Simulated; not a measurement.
Bands of LaN

```
La N
1.0
     0.00000    2.65030    2.65030
     2.65030    0.00000    2.65030
     2.65030    2.65030    0.00000
La N
1 1
Cartesian
  0.0000 0.0000 0.0000
  2.6503 2.6503 2.6503
```

Atom numbers follow the list: La1, N2.

Structure from Materials Project entry mp-256 (possibly hypothetical), not relaxed further.

No spin–orbit coupling, which matters for the heavy atoms here.

Level of theory: DFT, PBE, all-electron LAPW, scalar-relativistic.

Numerical set-up: a Γ-centred 12×12×12 k mesh, Fermi–Dirac smearing of 0.05 eV, basis error target 0.5 meV/atom, no spin polarisation.

Points in fractions of the reciprocal vectors of this cell: Γ (0, 0, 0), X (0.5, 0, 0.5), U (0.625, 0.25, 0.625), K (0.375, 0.375, 0.75), L (0.5, 0.5, 0.5), W (0.5, 0.25, 0.75). The path joins them by straight lines in the order Γ–X–U–K–Γ–L–W–X; legs that retrace an earlier one aren't tabulated. Energies are in eV from the Fermi level.

(1) List the levels at U between -14 and 2.5 eV.

(2) List the levels at W between -14 and 2.5 eV.

(3) List the levels at Γ between -14 and 2.5 eV.

(4) What is the band gap?

## Answers

(1) -11.30, -1.49, -1.05, -0.31, 1.59.

(2) -11.19, -1.88, -0.47 (×2).

(3) -11.94, -0.49 (×3).

(4) None at this level of theory (metallic, semimetallic, or a small gap that the functional closes).

Time and hardware: the run behind this (2 atoms in its input) took 17 s of wall time on one thread (processor not recorded). The program was a development build.
